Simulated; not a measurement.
**Mn$_{3}$Pt: computed DOS**

```cif
data_structure
_symmetry_space_group_name_H-M 'P 1'
_symmetry_Int_Tables_number 1
_cell_length_a 3.8330
_cell_length_b 3.8330
_cell_length_c 3.8330
_cell_angle_alpha 90.000
_cell_angle_beta 90.000
_cell_angle_gamma 90.000
_cell_volume 56.31
loop_
_atom_site_label
_atom_site_type_symbol
_atom_site_fract_x
_atom_site_fract_y
_atom_site_fract_z
_atom_site_occupancy
Mn1 Mn 0.00000 0.50000 0.50000 1
Mn2 Mn 0.50000 0.00000 0.50000 1
Mn3 Mn 0.50000 0.50000 0.00000 1
Pt1 Pt 0.00000 0.00000 0.00000 1
```

The runs use the primitive cell with vectors (3.833, 0.000, 0.000), (0.000, 3.833, 0.000), (0.000, 0.000, 3.833) Å, to which the k mesh refers.

The cell is COD entry 1522202, as deposited and not checked against the literature; nothing was relaxed.

Runs of this kind can end on a higher state of the open shell or of the magnetic order, so this needn't be the ground state of the method.

No spin–orbit coupling, which matters for the heavy atoms here.

Level of theory: DFT, PBE, all-electron LAPW, scalar-relativistic.

Numerical set-up: a Γ-centred 10×10×10 k mesh, Fermi–Dirac smearing of 0.05 eV, basis error target 1 meV/atom, spin-polarised from start moments Mn1 4, Mn2 4, Mn3 4 μB, ending with a cell moment of 9.80 μB.

States per eV and cell, averaged over 0.6 eV, from -5.8 to 3.6 eV, with energies (bin centres) from the Fermi level; empty bins are left out. The partial columns, the largest 3 alone, are projections on Löwdin-orthogonalised atomic shells (those that the program's projection atoms carry: the occupied ones and, for some elements, an empty d or f shell; other empty shells have no column), summed over atoms of an element and both spins. Weights on diffuse s and p shells depend on that basis and aren't pure angular character.

```
E (eV)  spin-up  spin-down  Mn 3d  Pt 5d  Mn 4s
  -5.6     0.95       0.39   0.27   0.39   0.38
  -5.0     2.65       0.77   0.84   1.64   0.68
  -4.4     3.37       2.60   1.63   3.52   0.57
  -3.8     2.54       3.87   1.65   4.25   0.22
  -3.2     1.74       1.19   1.25   1.37   0.19
  -2.6     4.39       1.67   4.10   1.20   0.42
  -2.0     4.89       0.34   4.12   0.64   0.27
  -1.4     4.30       0.87   4.05   0.64   0.29
  -0.8     3.90       2.42   5.11   0.54   0.30
  -0.2     4.75       3.04   6.40   0.76   0.19
   0.4     1.17       2.89   3.23   0.37   0.23
   1.0     0.71       3.09   3.11   0.21   0.24
   1.6     0.49       2.71   2.62   0.16   0.15
   2.2     0.61       4.86   4.60   0.32   0.19
   2.8     0.59       3.62   3.40   0.19   0.21
   3.4     0.51       1.62   1.31   0.10   0.25
```

Which of the resolved shells contributes most within 0.3 eV of the Fermi level?

Mn 3d, with 80 % of all states there; Pt 5d follows with 11 %.

Where is the centre of the filled Mn 3d states between -14 eV and the top of the filled states?

-1.92 eV from the Fermi level.

Time and hardware: the run behind this (4 atoms in its input) needed 4.1 min on one thread (processor not recorded). The program was a development build.
